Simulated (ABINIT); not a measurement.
# TaSeS (P3m1) in ABINIT: single point with LDA

Aim: the single point of TaSeS with LDA.

All numbers are computed with ABINIT 10.8.3 (patched build); they aren't measurements. Logs are shortened: lines on timing, memory, paths and dates and some standing lists are left out, and cuts for length are marked. The log counts tension as positive stress, the text compression.

## 1. The crystal as given

Symmetry: P3m1, No. 156, trigonal system. The conventional cell has a = 3.433 Å, b = 3.433 Å, c = 6.400 Å, α = 90.00°, β = 90.00°, γ = 120.00°. S (site symmetry 3m) is surrounded by 3 Ta at 2.49 Å. Se (site symmetry 3m) has 3 Ta at 2.62 Å as nearest neighbours. Around Ta (site symmetry 3m) lie 3 S at 2.49 Å and 3 Se at 2.62 Å.

The cell comes from a database or a generator and needn't be the stable form of this composition.

## 2. Single point, LDA

Contents of run.abi:

```
# Pseudopotentials
pp_dirpath "./"
pseudos "S.upf, Se.upf, Ta.upf"

# Structure
acell 3*1.0
rprim
     6.4880500506     0.0000000000     0.0000000000
    -3.2440250159     5.6188161522     0.0000000000
     0.0000000000     0.0000000000    12.0941543176
ntypat 3
znucl 16 34 73
natom 3
typat 1 2 3
xred
     0.3333333333     0.6666666667     0.2454950000
     0.6666666667     0.3333333333     0.7439080000
     0.0000000000     0.0000000000     0.0105970000

# Plane-wave basis
ecut 1170.089609 eV

# k points
kptopt 1
ngkpt 7 7 3
nshiftk 1
shiftk 0.0 0.0 0.0

# Exchange and correlation
ixc 7

# Bands and occupations
nband 22
occopt 3
tsmear 0.00183747

# SCF cycle
nstep 100
tolvrs 1.0e-10

# Output
iomode 3
prtwf 0
prtden 0
prteig 0
prtebands 0
```

Potentials or basis: PseudoDojo NC SR LDA v0.4.1 standard.

Command:

```sh
abinit run.abi > log 2>&1
```

run.abo:

```text
.Version 10.8.3 of ABINIT
 Symmetries : space group P3 m 1 (#156); Bravais hP (primitive hexag.)
================================================================================
 Values of the parameters that define the memory need of the present run
     intxc =       0    ionmov =       0      iscf =       7    lmnmax =       8
     lnmax =       8     mgfft =      72  mpssoang =       4    mqgrid =    3571
     natom =       3  nloc_mem =       1    nspden =       1   nspinor =       1
    nsppol =       1      nsym =       6    n1xccc =    2501    ntypat =       3
    occopt =       3   xclevel =       1
       mpw =        5976          nfft =      115200          nkpt =          20
================================================================================
================================================================================

--------------------------------------------------------------------------------
------------- Echo of variables that govern the present computation ------------
--------------------------------------------------------------------------------
 -outvars: echo values of preprocessed input variables --------
            acell      1.0000000000E+00  1.0000000000E+00  1.0000000000E+00 Bohr
              amu      3.20660000E+01  7.89600000E+01  1.80947900E+02
             ecut      4.30000000E+01 Hartree
              ixc           7
         kptrlatt        7    0    0      0    7    0      0    0    3
          kptrlen      3.62824630E+01
            natom           3
            nband          22
            ngfft          40      40      72
             nkpt          20
            nstep         100
             nsym           6
           ntypat           3
           occopt           3
           prtden           0
        prtebands           0
           prteig           0
            prtwf           0
            rprim      6.4880500506E+00  0.0000000000E+00  0.0000000000E+00
                      -3.2440250159E+00  5.6188161522E+00  0.0000000000E+00
                       0.0000000000E+00  0.0000000000E+00  1.2094154318E+01
          spgroup         156
           tolvrs      1.00000000E-10
           tsmear      1.83747000E-03 Hartree
            typat      1  2  3
           xangst      3.1445105787E-09  1.9822329721E+00  1.5711559329E+00
                       1.7166641153E+00  9.9111648609E-01  4.7609746337E+00
                      -1.7166642542E-10  9.9111656800E-11  6.7820279112E-02
            xcart      5.9422637939E-09  3.7458774350E+00  2.9690544142E+00
                       3.2440250281E+00  1.8729387176E+00  8.9969381501E+00
                      -3.2440252906E-10  1.8729388724E-10  1.2816175330E-01
             xred      3.3333333330E-01  6.6666666670E-01  2.4549500000E-01
                       6.6666666663E-01  3.3333333337E-01  7.4390800000E-01
                      -3.3333336091E-11  3.3333336091E-11  1.0597000000E-02
            znucl       16.00000   34.00000   73.00000

================================================================================

 chkinp: Checking input parameters for consistency.

================================================================================
== DATASET  1 ==================================================================

--- !DatasetInfo
iteration_state: {dtset: 1, }
dimensions: {natom: 3, nkpt: 20, mband: 22, nsppol: 1, nspinor: 1, nspden: 1, mpw: 5976, }
cutoff_energies: {ecut:  43.0, pawecutdg:  -1.0, }
electrons: {nelect:   3.50000000E+01, charge:   0.00000000E+00, occopt:   3.00000000E+00, tsmear:   1.83747000E-03, }
meta: {optdriver: 0, ionmov: 0, optcell: 0, iscf: 7, paral_kgb: 0, }
...

 Exchange-correlation functional for the present dataset will be:
  LDA: Perdew-Wang 92 LSD fit to Ceperley-Alder data - ixc=7
  J.P.Perdew and Y.Wang, PRB 45, 13244 (1992)

 Real(R)+Recip(G) space primitive vectors, cartesian coordinates (Bohr,Bohr^-1):
 R(1)=  6.4880501  0.0000000  0.0000000  G(1)=  0.1541295  0.0889867  0.0000000
 R(2)= -3.2440250  5.6188162  0.0000000  G(2)=  0.0000000  0.1779734  0.0000000
 R(3)=  0.0000000  0.0000000 12.0941543  G(3)=  0.0000000  0.0000000  0.0826846
 Unit cell volume ucvol=  4.4089434E+02 bohr^3
 Angles (23,13,12)=  9.00000000E+01  9.00000000E+01  1.20000000E+02 degrees

 getcut: wavevector=  0.0000  0.0000  0.0000  ngfft=  40  40  72
         ecut(hartree)=     43.000   => boxcut(ratio)=   2.01678

--- Pseudopotential description ------------------------------------------------
- pspini: atom type   1  psp file is ./S.upf
12 -1012 2 -1 1132                            pspcod,pspxc,lmax,lloc,mmax
     nproj     2     2     2     0

- pspini: atom type   2  psp file is ./Se.upf
12 -1012 2 -1 1198                            pspcod,pspxc,lmax,lloc,mmax
     nproj     2     2     2     0

- pspini: atom type   3  psp file is ./Ta.upf
12 -1012 3 -1 1432                            pspcod,pspxc,lmax,lloc,mmax
     nproj     2     2     2     2

   2.05367425E+03                                ecore*ucvol(ha*bohr**3)
--------------------------------------------------------------------------------

================================================================================

--- !BeginCycle
iteration_state: {dtset: 1, }
solver: {iscf: 7, nstep: 100, nline: 4, wfoptalg: 0, }
tolerances: {tolvrs: 1.00E-10, }
...

     iter   Etot(hartree)      deltaE(h)  residm     vres2
 ETOT  1  -196.54695945075    -1.965E+02 1.549E+00 2.087E+02
 ETOT  2  -197.48963744256    -9.427E-01 6.422E-02 2.490E+02
 ETOT  3  -197.50394874607    -1.431E-02 1.288E-02 1.279E+01
 ETOT  4  -197.50447870658    -5.300E-04 7.257E-03 4.317E+00
 ETOT  5  -197.50474285505    -2.641E-04 1.575E-03 1.227E-01
 ETOT  6  -197.50475160531    -8.750E-06 1.923E-03 9.050E-02
 ETOT  7  -197.50475541509    -3.810E-06 1.153E-03 5.532E-04
 ETOT  8  -197.50475544778    -3.269E-08 1.787E-03 1.728E-05
 ETOT  9  -197.50475544878    -1.001E-09 7.880E-04 3.357E-06
 ETOT 10  -197.50475544914    -3.560E-10 1.022E-03 9.200E-08
 ETOT 11  -197.50475544914    -1.108E-12 3.744E-04 2.123E-09
 ETOT 12  -197.50475544914    -2.728E-12 4.433E-04 1.199E-10
 ETOT 13  -197.50475544914     8.242E-13 1.491E-04 4.950E-12

 At SCF step   13       vres2   =  4.95E-12 < tolvrs=  1.00E-10 =>converged.

 Cartesian components of stress tensor (hartree/bohr^3)
  sigma(1 1)=  2.47691707E-04  sigma(3 2)=  0.00000000E+00
  sigma(2 2)=  2.47691756E-04  sigma(3 1)=  0.00000000E+00
  sigma(3 3)=  2.58045355E-04  sigma(2 1)= -1.80888110E-11

--- !ResultsGS
iteration_state: {dtset: 1, }
comment   : Summary of ground state results
lattice_vectors:
- [  6.4880501,   0.0000000,   0.0000000, ]
- [ -3.2440250,   5.6188162,   0.0000000, ]
- [  0.0000000,   0.0000000,  12.0941543, ]
lattice_lengths: [   6.48805,    6.48805,   12.09415, ]
lattice_angles: [ 90.000,  90.000, 120.000, ] # degrees, (23, 13, 12)
lattice_volume:   4.4089434E+02
convergence: {deltae:  8.242E-13, res2:  4.950E-12, residm:  1.491E-04, diffor: null, }
etotal    :  -1.97504755E+02
entropy   :   0.00000000E+00
fermie    :   2.40925673E-01
cartesian_stress_tensor: # hartree/bohr^3
- [  2.47691707E-04,  -1.80888110E-11,   0.00000000E+00, ]
- [ -1.80888110E-11,   2.47691756E-04,   0.00000000E+00, ]
- [  0.00000000E+00,   0.00000000E+00,   2.58045355E-04, ]
pressure_GPa:  -7.3889E+00
xred      :
- [  3.3333E-01,   6.6667E-01,   2.4549E-01,  S]
- [  6.6667E-01,   3.3333E-01,   7.4391E-01, Se]
- [ -3.3333E-11,   3.3333E-11,   1.0597E-02, Ta]
cartesian_forces: # hartree/bohr
- [  8.85367678E-28,  -3.22035379E-26,  -1.19706016E-02, ]
- [ -2.03634566E-26,   5.36725632E-26,   1.27722804E-02, ]
- [  1.94780889E-26,  -2.14690253E-26,  -8.01678739E-04, ]
force_length_stats: {min:   8.01678739E-04, max:   1.27722804E-02, mean:   8.51485358E-03, }
...

 Integrated electronic density in atomic spheres:
 ------------------------------------------------
 Atom  Sphere_radius  Integrated_density
    1        2.00000          3.91666095
    2        2.00000         13.26746740
    3        2.00000          9.18420242
================================================================================

 ----iterations are completed or convergence reached----

 Mean square residual over all n,k,spin=   43.281E-08; max=  14.908E-05
 reduced coordinates (array xred) for    3 atoms
       0.333333333300      0.666666666700      0.245495000000
       0.666666666633      0.333333333367      0.743908000000
      -0.000000000033      0.000000000033      0.010597000000
 rms dE/dt=  7.0644E-02; max dE/dt=  1.4477E-01; dE/dt below (all hartree)
    1       0.000000000000      0.000000000000      0.144774286606
    2       0.000000000000     -0.000000000000     -0.154469946554
    3       0.000000000000      0.000000000000      0.009695609597

 cartesian coordinates (angstrom) at end:
    1      0.00000000314451     1.98223297208629     1.57115593285929
    2      1.71666411530961     0.99111648609270     4.76097463370532
    3     -0.00000000017167     0.00000000009911     0.06782027911163

 cartesian forces (hartree/bohr) at end:
    1      0.00000000000000    -0.00000000000000    -0.01197060163014
    2     -0.00000000000000     0.00000000000000     0.01277228036898
    3      0.00000000000000    -0.00000000000000    -0.00080167873884
 frms,max,avg= 5.8411294E-03 1.2772280E-02   0.000E+00  0.000E+00  1.388E-09 h/b

 cartesian forces (eV/Angstrom) at end:
    1      0.00000000000000    -0.00000000000000    -0.61555308517468
    2     -0.00000000000000     0.00000000000000     0.65677706340548
    3      0.00000000000000    -0.00000000000000    -0.04122397823081
 frms,max,avg= 3.0036295E-01 6.5677706E-01   0.000E+00  0.000E+00  7.136E-08 e/A
 length scales=  1.000000000000  1.000000000000  1.000000000000 bohr
              =  0.529177210544  0.529177210544  0.529177210544 angstroms
 Fermi (or HOMO) energy (hartree) =   0.24093   Average Vxc (hartree)=  -0.39994
 Eigenvalues (hartree) for nkpt=  20  k points:
 kpt#   1, nband= 22, wtk=  0.00680, kpt=  0.0000  0.0000  0.0000 (reduced coord)
  -2.28967   -1.52093   -1.52093   -1.52049   -1.52049   -1.52024   -1.05489   -1.05483
  -1.05483   -0.29850   -0.24289    0.00114    0.11259    0.11259    0.18576    0.23254
   0.23254    0.23950    0.24620    0.24620    0.37893    0.37959
      occupation numbers for kpt#   1
   2.00000    2.00000    2.00000    2.00000    2.00000    2.00000    2.00000    2.00000
   2.00000    2.00000    2.00000    2.00000    2.00000    2.00000    2.00000    1.97937
   1.97937    1.37021    0.10715    0.10715    0.00000    0.00000
 prteigrs : prtvol=0 or 1, do not print more k-points.

--- !EnergyTerms
iteration_state     : {dtset: 1, }
comment             : Components of total free energy in Hartree
kinetic             :  9.92221889401064E+01
hartree             :  6.01396754934716E+01
xc                  : -4.16890337391695E+01
Ewald energy        : -1.04851043508487E+02
psp_core            :  4.65797376720989E+00
local_psp           : -1.70067106203588E+02
non_local_psp       : -4.49168115301361E+01
internal            : -1.97504156780593E+02
'-kT*entropy'       : -5.98668551020288E-04
total_energy        : -1.97504755449144E+02
total_energy_eV     : -5.37437818594468E+03
band_energy         : -2.56368000748407E+01
...

 Cartesian components of stress tensor (hartree/bohr^3)
  sigma(1 1)=  2.47691707E-04  sigma(3 2)=  0.00000000E+00
  sigma(2 2)=  2.47691756E-04  sigma(3 1)=  0.00000000E+00
  sigma(3 3)=  2.58045355E-04  sigma(2 1)= -1.80888110E-11

-Cartesian components of stress tensor (GPa)         [Pressure= -7.3889E+00 GPa]
- sigma(1 1)=  7.28734161E+00  sigma(3 2)=  0.00000000E+00
- sigma(2 2)=  7.28734305E+00  sigma(3 1)=  0.00000000E+00
- sigma(3 3)=  7.59195645E+00  sigma(2 1)= -5.32191194E-07

== END DATASET(S) ==============================================================
================================================================================

 -outvars: echo values of variables after computation  --------
            acell      1.0000000000E+00  1.0000000000E+00  1.0000000000E+00 Bohr
           etotal     -1.9750475545E+02
            fcart      8.8536767821E-28 -3.2203537917E-26 -1.1970601630E-02
                      -2.0363456599E-26  5.3672563226E-26  1.2772280369E-02
                       1.9478088921E-26 -2.1469025309E-26 -8.0167873884E-04
            rprim      6.4880500506E+00  0.0000000000E+00  0.0000000000E+00
                      -3.2440250159E+00  5.6188161522E+00  0.0000000000E+00
                       0.0000000000E+00  0.0000000000E+00  1.2094154318E+01
           strten      2.4769170701E-04  2.4769175567E-04  2.5804535475E-04
                       0.0000000000E+00  0.0000000000E+00 -1.8088811002E-11
           xangst      3.1445105787E-09  1.9822329721E+00  1.5711559329E+00
                       1.7166641153E+00  9.9111648609E-01  4.7609746337E+00
                      -1.7166642542E-10  9.9111656800E-11  6.7820279112E-02
             xred      3.3333333330E-01  6.6666666670E-01  2.4549500000E-01
                       6.6666666663E-01  3.3333333337E-01  7.4390800000E-01
                      -3.3333336091E-11  3.3333336091E-11  1.0597000000E-02
 Calculation completed.
```

Wall time 75 s (1 thread of AMD EPYC 9R45 (Zen 5), shared host); peak memory 0.12 GiB.

What came out:

* Free energy: -5374.3782 eV
* Pressure: -7.4 GPa
* Largest force: 0.657 eV/Å
* Band gap on the k mesh: none (metal or under the smearing width)
* Valence electrons inside the program's atomic spheres: S 3.92; Se 13.27; Ta 9.18

Forces in eV/Å, atoms in the order of the input:
```
S    0.000  0.000 -0.616
Se   0.000  0.000  0.657
Ta   0.000  0.000 -0.041
```

Levels at points of the mesh, in eV from the Fermi level:
| k point | band 14 | band 15 | band 16 | band 17 | band 18 | band 19 | band 20 | band 21 | band 22 |
| --- | --- | --- | --- | --- | --- | --- | --- | --- | --- |
| (0.00, 0.00, 0.00) | -3.49 | -1.50 | -0.23 | -0.23 | -0.04 | 0.14 | 0.14 | 3.76 | 3.77 |

Spin-orbit coupling is left out, which matters for the levels of Ta.
